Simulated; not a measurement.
**Which way does GaAs + AlN ⇌ GaN + AlAs run?**

Plane-wave DFT with scalar-relativistic PAW potentials, cutoff 420 eV, Γ-centred meshes chosen by cell and gap, Gaussian smearing with energies taken to zero width. Every cell was relaxed (cell and atoms) in a run of its own, within the symmetry of its start. Functional: PBE.

Total energies hold large constants for each element; a whole number of eV per atom of each element is taken off below, which cancels in a balanced reaction.

| compound | lowest structure computed | structures tried | V (Å³/atom) | gap on mesh (eV) | E (eV per formula unit, common shift removed) |
| --- | --- | --- | --- | --- | --- |
| GaAs | F-43m | 7 | 23.71 | 0.16 | -0.8596 |
| AlN | P6_3mc | 4 | 10.65 | 4.03 | -2.2540 |
| GaN | P6_3mc | 7 | 11.76 | 1.71 | -0.9188 |
| AlAs | F-43m | 7 | 23.49 | 1.50 | -0.6144 |

Task: Work out the reaction energy at 0 K.

Result: ΔE = E(GaN) + E(AlAs) − E(GaAs) − E(AlN) = 1.580 eV, or 152 kJ per mole of reaction (395 meV/atom). The left side is lower: Ga takes As and Al takes N. Pauling's electronegativities (Al 1.61, Ga 1.81; As 2.18, N 3.04) would pair Al with N, the most ionic bond; the result follows that. All four are computed as solids; where they are solids at ordinary conditions entropy changes little. A lower structure that wasn't tried would shift the value, and mixed crystals may lie lower than either side.

Time and hardware: 4 timed runs behind this (PBE cell relaxation; inputs of 2 to 4 atoms) took 4.5 to 35 s of wall time each, on 2 to 4 threads of various AMD EPYC, Arm Neoverse and Intel Xeon processors. Launch command of the longest: `dft run input.yaml --threads 4 --pin off --max-ram 8192MiB --backend cpu --events-out ev --progress --plain --runs-dir out`. The hosts were shared, and the program was a development build.
